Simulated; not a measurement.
## YAu: one input, then a changed one

The cell is COD entry 1510318, as deposited and not checked against the literature; nothing was relaxed. The listed cell was then made from it by scaling, straining or moving an atom.

First run: DFT, PBE, all-electron PAW with datasets made for the crystal, scalar-relativistic.

Command: `dft run input.yaml --threads 1 --pin off --max-ram 2048MiB --backend cpu --events-out ev --progress --plain --runs-dir out` The run took about 9 s on 1 thread of a shared machine.

```yaml
crystal:
  lattice:
    - [3.486964998, 0.0, 0.0]
    - [0.0, 3.486964998, 0.0]
    - [0.0, 0.0, 3.486964998]
  atoms:
    - { symbol: "Y", position: [0.5, 0.5, 0.5] }
    - { symbol: Au, position: [0.0, 0.0, 0.0] }
kpoints:
  mp_grid: { grid: [10, 10, 10] }
scf:
  occupations: { method: fermi_dirac, width: 0.05 }
hamiltonian:
  xc: pbe
  pseudopotentials: { kind: all_electron, datasets: crystal }
output:
  forces: true
  stress: true
  eigenvalues: true
  efg: { contact_densities: true }
```

Result: converged; pressure 10.98 GPa; no gap on the k mesh; 10 SCF iterations.

No spin–orbit coupling, which matters for the heavy atoms here.

The input is then changed:

```diff
@@ -8,9 +8,9 @@
     - { symbol: Au, position: [0.0, 0.0, 0.0] }
 kpoints:
-  mp_grid: { grid: [10, 10, 10] }
+  mp_grid: { grid: [15, 15, 15] }
 scf:
-  occupations: { method: fermi_dirac, width: 0.05 }
+  occupations: { method: fermi_dirac, width: 0.15 }
 hamiltonian:
-  xc: pbe
+  xc: lda
   pseudopotentials: { kind: all_electron, datasets: crystal }
 output:
```

**Question.** What does the second run give?

**Answer.** It converged; pressure 2.62 GPa; no gap on the k mesh; 10 SCF iterations.
